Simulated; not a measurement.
All numbers below come from DFT PBE, scalar-relativistic, plane waves, PAW. All cells share a 420 eV cutoff and Γ-centred k meshes spaced at most about 0.3 Å⁻¹ (about 0.25 or finer for metals, 2π included). No spin polarisation.

These are static total energies at zero pressure.

Question: Which of these relaxed structures of K₂S₃ is the lowest in energy?
A.

```cif
data_structure
_symmetry_space_group_name_H-M 'R-3m:H'
_symmetry_Int_Tables_number 166
_cell_length_a 4.1989
_cell_length_b 4.1989
_cell_length_c 28.0444
_cell_angle_alpha 90.000
_cell_angle_beta 90.000
_cell_angle_gamma 120.000
_cell_volume 428.19
loop_
_atom_site_label
_atom_site_type_symbol
_atom_site_symmetry_multiplicity
_atom_site_Wyckoff_symbol
_atom_site_fract_x
_atom_site_fract_y
_atom_site_fract_z
_atom_site_occupancy
K1 K 6 c 0.66667 0.33333 0.73468 1
S1 S 3 a 0.00000 0.00000 0.00000 1
S2 S 6 c 0.33333 0.66667 0.84138 1
```

B.

```cif
data_structure
_symmetry_space_group_name_H-M 'Pn-3m:1'
_symmetry_Int_Tables_number 224
_cell_length_a 6.9976
_cell_length_b 6.9976
_cell_length_c 6.9976
_cell_angle_alpha 90.000
_cell_angle_beta 90.000
_cell_angle_gamma 90.000
_cell_volume 342.65
loop_
_atom_site_label
_atom_site_type_symbol
_atom_site_symmetry_multiplicity
_atom_site_Wyckoff_symbol
_atom_site_fract_x
_atom_site_fract_y
_atom_site_fract_z
_atom_site_occupancy
K1 K 4 b 0.25000 0.25000 0.25000 1
S1 S 6 d 0.00000 0.50000 0.50000 1
```

Answer: A. The other, B, lies 0.48 eV/atom higher. Forms: A R-3m; B Pn-3m. Counting S atoms around K (those within 1.25 times the shortest such distance or 1.15 times the sum of covalent radii; a plus sign parts nearer from farther groups): A has K 3+3+3; B has K 6. Both come from invented guesses. The lowest form computed isn't among them: it has space group Cmc2_1 (No. 36), 28.5 Å³/atom, is reached from a cell as deposited in COD and lies 0.44 eV/atom below the best shown.

A magnetic state wasn't ruled out in cells without spin, among them R-3m, Pn-3m. Cells relaxed within their symmetry can be saddle points. Some candidate types were left out of the draw beforehand, so a known form may be missing.
